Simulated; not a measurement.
# HfTe2: lattice vibrations and screening, part 2 of 4

The task, for HfTe2: relax the cell, relax to small forces and stress, compute the phonons at Γ and, if it has a gap, its response to an electric field and read the electric field gradients at the nuclei.

DFT PBEsol, scalar-relativistic, plane waves, PAW. The steps go on from the part before.

## 3. Full relaxation

input.yaml reads:

```yaml
crystal:
  lattice:
    - [3.9924001523, 0.0, 0.0]
    - [-1.9962000762, 3.457519954, 0.0]
    - [0.0, 0.0, 7.03236271]
  atoms:
    - { symbol: Hf, position: [0.0, 0.0, 0.0] }
    - { symbol: Te, position: [0.33333333, 0.66666667, 0.24730065] }
    - { symbol: Te, position: [0.66666667, 0.33333333, 0.75269935] }
basis:
  ecutwfc: 420
kpoints:
  mp_grid: { grid: [12, 12, 6] }
hamiltonian:
  xc: pbesol
scf:
  occupations: { method: gaussian, width: 0.1 }
output:
  forces: true
  stress: true
  eigenvalues: true
  write_density: true
  write_potential: true
  elf: true
  volumetric_format: npy
relax:
  adjacent_minimum: "off"
  f_tol: 0.005
  max_steps: 80
  cell: { stress_tol: 0.05 }
```

On the command line:

```
> dft run input.yaml --threads 1 --pin off --max-ram 4096MiB --backend cpu --events-out ev --progress --plain --runs-dir out
```

Log:

```text
Warning: RAYON_NUM_THREADS=1 ignored (pool sized by the plan → 1); use --threads N
Engine: dft, aarch64-unknown-linux-gnu
Pseudopotentials: kind: paw
Pseudopotential: Hf, paw, valence charge 26, recommended cutoff 420 eV (normal), Hf.paw
Pseudopotential: Te, paw, valence charge 16, recommended cutoff 420 eV (normal), Te.paw
Functional definition: PBEsol
  exchange = pbesol_x
  correlation = pbesol_c
Crystal: 3 atoms, lattice volume = 97.073 Å³
Basis set: ecut = 420 eV, 1943 PW (Γ), exchange–correlation on 54×54×96 points (8 copies of the dense FFT grid, shifted against one another)
Bands: 35, of which v1, the nominal top of the filled ones, is band 29 counted from 1 (28 counted from 0)
Symmetry: 12 space group operations
Space group: P-3m1 (ITA 164), of the structure as read, at distance tolerance 4.6e-5 Å
k-points: 100 of 864
Non-local potential: Hf, projectors of the file, l = 0: 3, l = 1: 2, l = 2: 2, l = 3: 3
Non-local potential: Te, projectors of the file, l = 0: 2, l = 1: 2, l = 2: 2, l = 3: 2
PAW form: soft (Blöchl's): semilocal exchange-correlation on the pseudo side does not see the compensation charge
PAW frozen core: Hf, regenerated for the run's functional, and the local potential with it (the file was generated under x = pbe(κ = 0.804, μ = 0.2195149727645171), c = pbe(β = 0.06672455060314922))
PAW frozen core: Te, regenerated for the run's functional, and the local potential with it (the file was generated under x = pbe(κ = 0.804, μ = 0.2195149727645171), c = pbe(β = 0.06672455060314922))
PAW one-centre angular grid: Hf, 590 points (default); XC on 64 Gauss nodes
PAW one-centre angular grid: Te, 590 points (default); XC on 64 Gauss nodes
Initial density: superposition of atomic densities (neutral atoms: chi_scale 0, normalization atom), corrected by the library's trained network
Initial wavefunctions: pseudopotential atomic-orbital guess
Functional: x = pbesol(κ = 0.804, μ = 0.12345679012345678), c = pbesol(β = 0.046)
SCF iter   1: F=—  HF=-29403.421240 eV  |F-HF|=—  |Δ(HF+E_count)|=         —  Δρ=2.51e-3  dr2=8.85e-3  ethr=1.77e-3  ⟨swp⟩=5.9  Hψ=13465  notcnv=0
preconditioner: auto → LDOS  [metal: Δε(μ)=0.070 eV  Ē_g=11.394 eV  σ=0.100 eV  W_gap=0.36  n_scr=22 (ndim 8)  ℏωp=20.6 eV  f_vac=0.110  D(μ)=0.77/eV (n_scr^D=2)  β→1.0]
SCF iter   2: F=—  HF=-29403.421521 eV  |F-HF|=—  |Δ(HF+E_count)|=   2.81e-4  Δρ=1.48e-3  dr2=5.58e-3  ethr=1.53e-5  ⟨swp⟩=2.0  Hψ=7117  notcnv=0  defer=37
SCF iter   3: F=—  HF=-29403.419807 eV  |F-HF|=—  |Δ(HF+E_count)|=   1.71e-3  Δρ=3.83e-4  dr2=6.00e-4  ethr=9.62e-6  ⟨swp⟩=2.0  Hψ=6177  notcnv=0  defer=37
SCF iter   4: F=—  HF=-29403.419748 eV  |F-HF|=—  |Δ(HF+E_count)|=   5.90e-5  Δρ=1.43e-4  dr2=3.98e-5  ethr=1.03e-6  ⟨swp⟩=2.0  Hψ=3969  notcnv=0  defer=37
SCF iter   5: F=—  HF=-29403.419737 eV  |F-HF|=—  |Δ(HF+E_count)|=   1.06e-5  Δρ=1.99e-5  dr2=4.79e-7  ethr=6.86e-8  ⟨swp⟩=2.0  Hψ=6178  notcnv=0  defer=37
SCF iter   6: F=-29403.419737 eV  HF=-29403.419737 eV  |F-HF|=2.42e-8  |Δ(HF+E_count)|=   1.76e-7  Δρ=6.10e-6  dr2=6.71e-8  ethr=1.72e-10  ⟨swp⟩=13.5  Hψ=25932  notcnv=0
SCF 1 converged in 6 iterations: F = -29403.419737 eV  dr2 = 6.71e-8
relax step   1: F+E_penalty+E_count = -29403.41973738 eV  Δ(F+E_penalty+E_count) = +0.000e0 eV  max|allowed force component| = 1.277e-2 eV/Å  Δτ_max = 0.0000 Å  P = -1.955 GPa  Ω = 97.073 Å³  (6 SCF iters, dr2 threshold 1.00e-7 eV, accepted)
Crystal: 3 atoms, lattice volume = 85.957 Å³
Basis set: ecut = 420 eV, 1667 PW (Γ), exchange–correlation on 54×54×96 points (8 copies of the dense FFT grid, shifted against one another)
Initial density: handed on by an earlier stage of this run
Initial wavefunctions: those handed on with the density
iter 1 solved again at ethr=3.05e-3 eV; its pass at ethr=3.10e-3 eV (dr2=1.77e0 eV) is discarded
SCF iter   1: F=—  HF=-29403.741909 eV  |F-HF|=—  |Δ(HF+E_count)|=         —  Δρ=1.99e-2  dr2=1.78e0  ethr=3.05e-3  ⟨swp⟩=1.0  Hψ=17358  notcnv=0
preconditioner: auto → LDOS  [metal: Δε(μ)=0.058 eV  Ē_g=11.626 eV  σ=0.100 eV  W_gap=0.31  n_scr=22 (ndim 8)  ℏωp=21.9 eV  f_vac=0.026  D(μ)=0.77/eV (n_scr^D=2)  β→1.0]
SCF iter   2: F=—  HF=-29404.197929 eV  |F-HF|=—  |Δ(HF+E_count)|=   4.56e-1  Δρ=2.90e-2  dr2=4.42e0  ethr=3.05e-3  ⟨swp⟩=4.0  Hψ=8579  notcnv=0  defer=20  recentre
SCF iter   3: F=—  HF=-29403.473322 eV  |F-HF|=—  |Δ(HF+E_count)|=   7.25e-1  Δρ=1.92e-3  dr2=3.11e-3  ethr=3.05e-3  ⟨swp⟩=3.1  Hψ=7055  notcnv=0  defer=112
SCF iter   4: F=—  HF=-29403.473588 eV  |F-HF|=—  |Δ(HF+E_count)|=   2.66e-4  Δρ=6.77e-4  dr2=2.51e-4  ethr=5.36e-6  ⟨swp⟩=2.0  Hψ=6283  notcnv=0  defer=112
SCF iter   5: F=—  HF=-29403.473577 eV  |F-HF|=—  |Δ(HF+E_count)|=   1.09e-5  Δρ=1.76e-4  dr2=2.21e-5  ethr=4.32e-7  ⟨swp⟩=2.0  Hψ=6281  notcnv=0  defer=112
SCF iter   6: F=—  HF=-29403.473564 eV  |F-HF|=—  |Δ(HF+E_count)|=   1.34e-5  Δρ=5.85e-5  dr2=4.22e-6  ethr=3.81e-8  ⟨swp⟩=2.0  Hψ=6286  notcnv=0  defer=112
SCF iter   7: F=—  HF=-29403.473562 eV  |F-HF|=—  |Δ(HF+E_count)|=   1.63e-6  Δρ=1.89e-5  dr2=3.91e-7  ethr=7.27e-9  ⟨swp⟩=2.0  Hψ=6244  notcnv=0  defer=112
SCF iter   8: F=-29403.473562 eV  HF=-29403.473562 eV  |F-HF|=2.72e-9  |Δ(HF+E_count)|=   1.18e-8  Δρ=3.38e-6  dr2=5.36e-9  ethr=5.17e-10  ⟨swp⟩=15.7  Hψ=25251  notcnv=0
SCF 2 converged in 8 iterations: F = -29403.473562 eV  dr2 = 5.36e-9
relax step   2: F+E_penalty+E_count = -29403.47356204 eV  Δ(F+E_penalty+E_count) = -5.382e-2 eV  max|allowed force component| = 1.533e-1 eV/Å  Δτ_max = 0.1466 Å  P = +0.073 GPa  Ω = 85.957 Å³  energy of the carried Pulay correction = +2.162e-3 eV  (8 SCF iters, dr2 threshold 3.00e-7 eV, accepted)
Crystal: 3 atoms, lattice volume = 87.443 Å³
Basis set: ecut = 420 eV, 1727 PW (Γ), exchange–correlation on 54×54×96 points (8 copies of the dense FFT grid, shifted against one another)
iter 1 solved again at ethr=1.14e-4 eV; its pass at ethr=3.10e-3 eV (dr2=6.61e-2 eV) is discarded
SCF iter   1: F=—  HF=-29403.498428 eV  |F-HF|=—  |Δ(HF+E_count)|=         —  Δρ=3.99e-3  dr2=6.64e-2  ethr=1.14e-4  ⟨swp⟩=1.0  Hψ=16971  notcnv=0
preconditioner: auto → LDOS  [metal: Δε(μ)=0.022 eV  Ē_g=11.510 eV  σ=0.100 eV  W_gap=0.12  n_scr=22 (ndim 8)  ℏωp=21.7 eV  f_vac=0.041  D(μ)=0.93/eV (n_scr^D=2)  β→1.0]
SCF iter   2: F=—  HF=-29403.509482 eV  |F-HF|=—  |Δ(HF+E_count)|=   1.11e-2  Δρ=5.25e-3  dr2=1.30e-1  ethr=1.14e-4  ⟨swp⟩=3.0  Hψ=7108  notcnv=0
SCF iter   3: F=—  HF=-29403.489813 eV  |F-HF|=—  |Δ(HF+E_count)|=   1.97e-2  Δρ=1.63e-3  dr2=1.19e-2  ethr=1.14e-4  ⟨swp⟩=2.0  Hψ=4437  notcnv=0
SCF iter   4: F=—  HF=-29403.487890 eV  |F-HF|=—  |Δ(HF+E_count)|=   1.92e-3  Δρ=1.63e-4  dr2=1.95e-5  ethr=2.05e-5  ⟨swp⟩=2.0  Hψ=4044  notcnv=0
SCF iter   5: F=—  HF=-29403.487872 eV  |F-HF|=—  |Δ(HF+E_count)|=   1.75e-5  Δρ=5.63e-5  dr2=1.89e-6  ethr=3.36e-8  ⟨swp⟩=2.2  Hψ=6452  notcnv=0
SCF iter   6: F=-29403.487871 eV  HF=-29403.487871 eV  |F-HF|=3.90e-8  |Δ(HF+E_count)|=   1.41e-6  Δρ=1.94e-5  dr2=1.86e-7  ethr=5.17e-10  ⟨swp⟩=12.4  Hψ=31409  notcnv=0
SCF 3 converged in 6 iterations: F = -29403.487871 eV  dr2 = 1.86e-7
relax step   3: F+E_penalty+E_count = -29403.48787074 eV  Δ(F+E_penalty+E_count) = -1.431e-2 eV  max|allowed force component| = 1.423e-1 eV/Å  Δτ_max = 0.0350 Å  P = +0.412 GPa  Ω = 87.443 Å³  energy of the carried Pulay correction = +1.851e-3 eV  (6 SCF iters, dr2 threshold 3.00e-7 eV, accepted)
Crystal: 3 atoms, lattice volume = 86.352 Å³
Basis set: ecut = 420 eV, 1691 PW (Γ), exchange–correlation on 54×54×96 points (8 copies of the dense FFT grid, shifted against one another)
iter 1 solved again at ethr=2.59e-5 eV; its pass at ethr=3.10e-3 eV (dr2=1.50e-2 eV) is discarded
SCF iter   1: F=—  HF=-29403.497199 eV  |F-HF|=—  |Δ(HF+E_count)|=         —  Δρ=2.94e-3  dr2=1.52e-2  ethr=2.59e-5  ⟨swp⟩=1.2  Hψ=17853  notcnv=0
preconditioner: auto → LDOS  [metal: Δε(μ)=0.005 eV  Ē_g=11.533 eV  σ=0.100 eV  W_gap=0.03  n_scr=22 (ndim 8)  ℏωp=21.9 eV  f_vac=0.028  D(μ)=0.87/eV (n_scr^D=2)  β→1.0]
SCF iter   2: F=—  HF=-29403.500995 eV  |F-HF|=—  |Δ(HF+E_count)|=   3.80e-3  Δρ=3.40e-3  dr2=3.58e-2  ethr=2.59e-5  ⟨swp⟩=2.4  Hψ=6949  notcnv=0  recentre
SCF iter   3: F=—  HF=-29403.493833 eV  |F-HF|=—  |Δ(HF+E_count)|=   7.16e-3  Δρ=5.48e-4  dr2=4.90e-4  ethr=2.59e-5  ⟨swp⟩=2.0  Hψ=6578  notcnv=0
SCF iter   4: F=—  HF=-29403.493758 eV  |F-HF|=—  |Δ(HF+E_count)|=   7.55e-5  Δρ=7.69e-5  dr2=4.38e-6  ethr=8.45e-7  ⟨swp⟩=2.0  Hψ=5557  notcnv=0
SCF iter   5: F=—  HF=-29403.493755 eV  |F-HF|=—  |Δ(HF+E_count)|=   2.27e-6  Δρ=2.63e-5  dr2=5.48e-7  ethr=5.17e-10  ⟨swp⟩=13.2  Hψ=34713  notcnv=0
SCF iter   6: F=-29403.493755 eV  HF=-29403.493755 eV  |F-HF|=8.19e-8  |Δ(HF+E_count)|=   2.04e-7  Δρ=6.89e-6  dr2=4.90e-8  ethr=5.17e-10  ⟨swp⟩=10.0  Hψ=29879  notcnv=0
SCF 4 converged in 6 iterations: F = -29403.493755 eV  dr2 = 4.90e-8
relax step   4: F+E_penalty+E_count = -29403.49375516 eV  Δ(F+E_penalty+E_count) = -5.884e-3 eV  max|allowed force component| = 1.529e-3 eV/Å  Δτ_max = 0.0394 Å  P = -0.051 GPa  Ω = 86.352 Å³  energy of the carried Pulay correction = +2.078e-3 eV  (6 SCF iters, dr2 threshold 3.00e-7 eV, accepted)
Crystal: 3 atoms, lattice volume = 86.186 Å³
iter 1 solved again at ethr=3.74e-7 eV; its pass at ethr=3.10e-3 eV (dr2=2.17e-4 eV) is discarded
SCF iter   1: F=—  HF=-29403.493864 eV  |F-HF|=—  |Δ(HF+E_count)|=         —  Δρ=2.46e-4  dr2=2.22e-4  ethr=3.74e-7  ⟨swp⟩=2.2  Hψ=15639  notcnv=0
preconditioner: auto → LDOS  [metal: Δε(μ)=0.003 eV  Ē_g=11.532 eV  σ=0.100 eV  W_gap=0.02  n_scr=22 (ndim 8)  ℏωp=21.9 eV  f_vac=0.028  D(μ)=0.86/eV (n_scr^D=2)  β→1.0]
SCF iter   2: F=—  HF=-29403.493906 eV  |F-HF|=—  |Δ(HF+E_count)|=   4.20e-5  Δρ=3.17e-4  dr2=4.55e-4  ethr=3.74e-7  ⟨swp⟩=2.1  Hψ=6314  notcnv=0
SCF iter   3: F=—  HF=-29403.493837 eV  |F-HF|=—  |Δ(HF+E_count)|=   6.91e-5  Δρ=9.85e-5  dr2=4.18e-5  ethr=3.74e-7  ⟨swp⟩=2.0  Hψ=4002  notcnv=0
SCF iter   4: F=—  HF=-29403.493828 eV  |F-HF|=—  |Δ(HF+E_count)|=   9.26e-6  Δρ=8.97e-6  dr2=5.16e-8  ethr=7.21e-8  ⟨swp⟩=2.0  Hψ=4013  notcnv=0
SCF iter   5: F=—  HF=-29403.493828 eV  |F-HF|=—  |Δ(HF+E_count)|=   6.36e-8  Δρ=4.84e-6  dr2=1.82e-8  ethr=3.59e-11  ⟨swp⟩=12.4  Hψ=32470  notcnv=0
SCF iter   6: F=-29403.493828 eV  HF=-29403.493828 eV  |F-HF|=1.55e-9  |Δ(HF+E_count)|=   1.50e-8  Δρ=1.39e-6  dr2=1.22e-9  ethr=3.13e-11  ⟨swp⟩=8.6  Hψ=22662  notcnv=0
SCF 5 converged in 6 iterations: F = -29403.493828 eV  dr2 = 1.22e-9
  Residual-converged pass: ⟨swp⟩=1.7  Hψ=4362  notcnv=0  max |occ|·‖R‖ = 7.1e-9 eV (tolerance 1.0e-8 eV)  dr2=1.22e-9  dr2_onsite=1.70e-9  max |Δocc| = 4.4e-11
relax step   5: F+E_penalty+E_count = -29403.49382804 eV  Δ(F+E_penalty+E_count) = -7.288e-5 eV  max|allowed force component| = 1.658e-2 eV/Å  Δτ_max = 0.0014 Å  P = +0.045 GPa  Ω = 86.186 Å³  energy of the carried Pulay correction = +2.113e-3 eV  (6 SCF iters, dr2 threshold 2.08e-8 eV, accepted)
Crystal: 3 atoms, lattice volume = 86.127 Å³
iter 1 solved again at ethr=1.23e-7 eV; its pass at ethr=3.10e-3 eV (dr2=7.16e-5 eV) is discarded
SCF iter   1: F=—  HF=-29403.493891 eV  |F-HF|=—  |Δ(HF+E_count)|=         —  Δρ=1.79e-4  dr2=7.71e-5  ethr=1.23e-7  ⟨swp⟩=2.0  Hψ=14426  notcnv=0
preconditioner: auto → LDOS  [metal: Δε(μ)=0.005 eV  Ē_g=11.531 eV  σ=0.100 eV  W_gap=0.03  n_scr=22 (ndim 8)  ℏωp=21.9 eV  f_vac=0.028  D(μ)=0.86/eV (n_scr^D=2)  β→1.0]
SCF iter   2: F=—  HF=-29403.493910 eV  |F-HF|=—  |Δ(HF+E_count)|=   1.98e-5  Δρ=2.30e-4  dr2=1.87e-4  ethr=1.23e-7  ⟨swp⟩=2.3  Hψ=6350  notcnv=0
SCF iter   3: F=—  HF=-29403.493874 eV  |F-HF|=—  |Δ(HF+E_count)|=   3.60e-5  Δρ=1.38e-5  dr2=4.68e-7  ethr=1.23e-7  ⟨swp⟩=2.0  Hψ=6301  notcnv=0
SCF iter   4: F=—  HF=-29403.493872 eV  |F-HF|=—  |Δ(HF+E_count)|=   2.10e-6  Δρ=4.20e-6  dr2=1.79e-8  ethr=8.08e-10  ⟨swp⟩=2.0  Hψ=4209  notcnv=0
SCF iter   5: F=-29403.493872 eV  HF=-29403.493872 eV  |F-HF|=3.78e-9  |Δ(HF+E_count)|=   5.39e-9  Δρ=1.35e-6  dr2=1.74e-9  ethr=2.96e-11  ⟨swp⟩=9.5  Hψ=24338  notcnv=0
SCF 6 converged in 5 iterations: F = -29403.493872 eV  dr2 = 1.74e-9
relax step   6: F+E_penalty+E_count = -29403.49387235 eV  Δ(F+E_penalty+E_count) = -4.431e-5 eV  max|allowed force component| = 4.331e-4 eV/Å  Δτ_max = 0.0026 Å  P = +0.000 GPa  Ω = 86.127 Å³  energy of the carried Pulay correction = +2.126e-3 eV  (5 SCF iters, dr2 threshold 1.72e-8 eV, accepted)
Basis set: ecut = 420 eV, 1691 PW (Γ), exchange–correlation on 54×54×90 points (8 copies of the dense FFT grid, shifted against one another)
Initial wavefunctions: pseudopotential atomic-orbital guess (no wavefunctions were taken with the density)
iter 1 solved again at ethr=3.13e-7 eV; its pass at ethr=3.10e-3 eV (dr2=1.82e-4 eV) is discarded
SCF iter   1: F=—  HF=-29403.491993 eV  |F-HF|=—  |Δ(HF+E_count)|=         —  Δρ=1.06e-4  dr2=1.34e-6  ethr=3.13e-7  ⟨swp⟩=3.7  Hψ=21355  notcnv=0
preconditioner: auto → LDOS  [metal: Δε(μ)=0.004 eV  Ē_g=11.531 eV  σ=0.100 eV  W_gap=0.02  n_scr=22 (ndim 8)  ℏωp=21.9 eV  f_vac=0.026  D(μ)=0.86/eV (n_scr^D=2)  β→1.0]
SCF iter   2: F=—  HF=-29403.491996 eV  |F-HF|=—  |Δ(HF+E_count)|=   2.88e-6  Δρ=8.71e-5  dr2=5.15e-6  ethr=2.30e-9  ⟨swp⟩=3.0  Hψ=7864  notcnv=0
SCF iter   3: F=—  HF=-29403.491986 eV  |F-HF|=—  |Δ(HF+E_count)|=   9.75e-6  Δρ=3.36e-5  dr2=1.66e-6  ethr=2.30e-9  ⟨swp⟩=3.0  Hψ=7394  notcnv=0
SCF iter   4: F=—  HF=-29403.491985 eV  |F-HF|=—  |Δ(HF+E_count)|=   7.77e-7  Δρ=5.58e-6  dr2=6.14e-8  ethr=2.30e-9  ⟨swp⟩=2.0  Hψ=6400  notcnv=0
SCF iter   5: F=—  HF=-29403.491985 eV  |F-HF|=—  |Δ(HF+E_count)|=   2.58e-8  Δρ=1.35e-6  dr2=1.12e-9  ethr=1.06e-10  ⟨swp⟩=2.0  Hψ=6398  notcnv=0
SCF iter   6: F=—  HF=-29403.491985 eV  |F-HF|=—  |Δ(HF+E_count)|=  9.09e-11  Δρ=4.92e-7  dr2=2.15e-10  ethr=1.93e-12  ⟨swp⟩=2.0  Hψ=6302  notcnv=0
SCF iter   7: F=-29403.491985 eV  HF=-29403.491985 eV  |F-HF|=1.09e-11  |Δ(HF+E_count)|=  3.64e-12  Δρ=1.65e-7  dr2=2.25e-11  ethr=1.00e-12  ⟨swp⟩=5.5  Hψ=16507  notcnv=0
SCF 7 converged in 7 iterations: F = -29403.491985 eV  dr2 = 2.25e-11
relax step   7: F+E_penalty+E_count = -29403.49198511 eV  Δ(F+E_penalty+E_count) = +1.887e-3 eV  max|allowed force component| = 8.941e-4 eV/Å  Δτ_max = 0.0000 Å  P = -0.008 GPa  Ω = 86.127 Å³  stress off target by 1.36e-2 GPa  SCF on the basis re-selected at this cell (its energy is not comparable with the rows above)  (7 SCF iters)
basis re-selected at this cell: Δ(F+E_penalty+E_count) = +1.887e-3 eV, ΔP = -0.009 GPa vs the last step (what re-selecting the basis moved, of the pressure what is left beyond the Pulay correction that the steps carried, after the strain that the cell walked since its last selection, with what the two solves' SCF thresholds leave and, on support functions, any second-order correction that the steps lacked; it is no measure of the basis error at this ecutwfc). The dense FFT grid was sized anew with the basis: this SCF ran on 27×27×45 points, the steps before it on 27×27×48, so part of this shift can come from that change (see relax.cell in the input reference). This SCF's stress stands 1.36e-2 GPa from its target on what of the cell is left free (relax.cell.stress_tol is 5.00e-2 GPa) and its largest allowed force component is 8.94e-4 eV/Å (relax.f_tol is 5.00e-3 eV/Å): within both
SCF converged after 7 iterations
Free energy (F): -29403.491985 eV
Harris-Foulkes:  -29403.491985 eV  (|F-HF|=1.09e-11)
Internal energy: -29403.487681 eV  (E = F + TS)
E sigma→0 (E₀):  -29403.489833 eV
Entropy (-TS):   -0.004304 eV (-1.435 meV/atom)
Fermi energy:    11.932696 eV
--- Per-component energies (eV) ---
  E_band       = -602.998538
  E_kinetic    = 784.700122
  E_local      = -9559.223101  (includes V_loc(G=0)·N_el)
  E_nonlocal   = -1853.992623
  E_hartree    = 4919.548339
  E_xc         = -544.537085
  E_vxc        = -474.547104  (∫ρ·V_xc dr)
  E_paw        = -15976.120904  (= ΣΔE_a)
  E_vpaw       = 660.967690  (= ΣTr[D̂ρ^β])
  E_aug_tail   = -0.000416  (compensation charges beyond the density's cutoff)
  E_ewald      = -7175.862733
  E_core_change = 2.000722  (= ΣΔE_core)
  E_smearing   = -0.004304  (= −TS)
  E_closure    = -0.000000  (closes the sum)
  Σ components = -29403.491985   (vs F -29403.491985, Δ=0.00e0)
--- Forces (eV/Å), atoms counted from 1 ---
  atom   1  Hf     0.00000000     0.00000000     0.00000000
  atom   2  Te     0.00000000    -0.00000000     0.00089413
  atom   3  Te    -0.00000000     0.00000000    -0.00089413
  max |Σ_I F_I| component: 1.16e-18 eV/Å
--- Stress (GPa, compression-positive) ---
       -0.005744      -0.000000      -0.000000
       -0.000000      -0.005744       0.000000
       -0.000000       0.000000      -0.013632
  P = ⅓ Tr σ = -0.0084 GPa (-0.084 kbar)
--- Band table (eV; the first three rows and the last of 100) ---
  k-point 0: bands = ["-50.7251", "-24.4962", "-24.4962", "-24.4955", "-24.4955", "-24.4780", "-24.4780", "-24.4776", "-24.4776", "-24.4768", "-24.4753", "-19.3634", "-19.3496", "-19.3496", "-0.7319", "-0.7043", "-0.7034", "-0.6903", "-0.6903", "-0.6846", "-0.6846", "-0.5639", "1.0690", "6.3323", "9.8996", "9.8996", "12.1718", "12.5462", "12.5462", "12.6017", "12.9370", "12.9370", "15.8081", "15.8081", "16.3712"]
  k-point 1: bands = ["-50.7251", "-24.4977", "-24.4977", "-24.4940", "-24.4940", "-24.4782", "-24.4782", "-24.4774", "-24.4774", "-24.4767", "-24.4754", "-19.3634", "-19.3496", "-19.3496", "-0.7338", "-0.7056", "-0.7034", "-0.6903", "-0.6903", "-0.6846", "-0.6846", "-0.4877", "0.9208", "6.6230", "9.9211", "9.9211", "11.2553", "12.4591", "12.4591", "12.9297", "12.9297", "13.0739", "15.9649", "15.9649", "16.4531"]
  k-point 2: bands = ["-50.7251", "-24.4990", "-24.4990", "-24.4926", "-24.4926", "-24.4785", "-24.4785", "-24.4772", "-24.4772", "-24.4764", "-24.4757", "-19.3635", "-19.3496", "-19.3496", "-0.7359", "-0.7066", "-0.7034", "-0.6903", "-0.6903", "-0.6846", "-0.6846", "-0.2821", "0.5808", "7.3751", "9.9666", "9.9666", "9.9981", "12.2957", "12.2957", "12.9137", "12.9137", "13.3245", "16.2945", "16.2945", "16.6822"]
  k-point 99: bands = ["-50.7226", "-24.5008", "-24.4956", "-24.4956", "-24.4907", "-24.4767", "-24.4767", "-24.4765", "-24.4756", "-24.4718", "-24.4718", "-19.4140", "-19.4140", "-19.3318", "-0.7167", "-0.7142", "-0.6971", "-0.6971", "-0.6903", "-0.6903", "-0.6838", "1.3566", "1.3566", "7.7761", "7.8103", "7.8103", "8.7437", "9.9189", "9.9189", "13.6301", "13.6301", "13.6782", "16.6497", "16.6497", "18.1797"]
--- Relaxed structure (6 steps of the walk, 6 accepted, 1 SCFs on fresh bases) ---
  F+E_penalty+E_count = -29403.49198511 eV   max|allowed force component| = 8.941e-4 eV/Å   (the final SCF, on the basis selected at the relaxed cell)
  cell:  # Å, volume = 86.1274 Å³
    - [3.8758682237689492, 2.80248912943401e-11, 6.485760744293743e-18]
    - [-1.937934111908745, 3.3566003434907667, -1.2971521488587496e-17]
    - [1.1424261162352556e-17, -1.9787400771800093e-17, 6.62022282064768]
  atoms:
    - { symbol: Hf, position: [1.2530522662445263e-34, -1.3229377353864806e-34, -7.418412301374843e-68] }
    - { symbol: Te, position: [0.33333333333333337, 0.6666666666666667, 0.2693532742320543] }
    - { symbol: Te, position: [0.6666666666666667, 0.3333333333333334, 0.7306467257679455] }
```

Wall time 2.2 min (1 thread of Arm Neoverse V2, shared host); peak memory 0.56 GiB.

Relaxation path:

```csv
step,energy from step 1 (eV/cell),largest force component (eV/Å),pressure (GPa),volume (Å³)
1,0.0000,0.0128,-1.96,97.07
2,-0.0538,0.1533,0.07,85.96
3,-0.0681,0.1423,0.41,87.44
4,-0.0740,0.0015,-0.05,86.35
5,-0.0741,0.0166,0.04,86.19
6,-0.0741,0.0004,0.00,86.13
7,-0.0722,0.0009,-0.01,86.13
```

Step 1 is the start. Step 7 repeats the geometry before it on a plane-wave basis chosen anew for that cell, so its energy need not be comparable with the rows above.

|  | before | after | change |
| --- | --- | --- | --- |
| a (Å) | 3.992 | 3.876 | -2.9 % |
| b (Å) | 3.992 | 3.876 | -2.9 % |
| c (Å) | 7.032 | 6.620 | -5.9 % |
| volume (Å³/atom) | 32.36 | 28.71 | -11.3 % |
| shortest distance (Å) | 2.887 | 2.861 | -0.9 % |
| space group (0.01 Å) | P-3m1 | P-3m1 | same |

The run keeps the 12 symmetry operations of the start, so it could not have lowered the symmetry.

Density in a lattice plane of the grid's cell (edges 3.88 and 6.62 Å, at 0.333 of the third edge), which holds Te.

Ten even steps from ' ' (0.03 e/Å³) to '@' (14.79 e/Å³):
```
                            
                            
                            
                ::====::    
              ..**@@@@==..  
              ..++@@%%==..  
                ..----..    
                            
                            
                            
                            
                            
                            
                            
                            
                            
                            
                            
                            
                            
```
Columns run along the first of these edges and rows up along the second, over one cell in 14 and 20 even steps from the bottom left corner. Atoms in the plane (fractional): Te at (0.67, 0.73).

ELF in the same plane.

Ten even steps from '0' (0.02) to '9' (0.70):
```
11111247777763
41012588877887
74125897655689
96337975211368
96337874010157
85237874000157
84115987423578
62003798877899
20001379999996
00110124788631
24553210111101
68987520000013
89999741000025
89888862000137
99889863100147
99999863100147
78888753100136
44444432111123
12221112222221
11111123455431
```
Columns run along the first of these edges and rows up along the second, over one cell in 14 and 20 even steps from the bottom left corner. Atoms in the plane (fractional): Te at (0.67, 0.73).

Both are smooth fields of the valence electrons: close to the nuclei they are not physical.

Outside the cores ELF peaks at 0.73 beside Te, off the lines to its neighbours, 1.3 Å from Te; 0.70 on the Te–Hf line, 1.3 Å from Te.

[end of part 2 of 4]
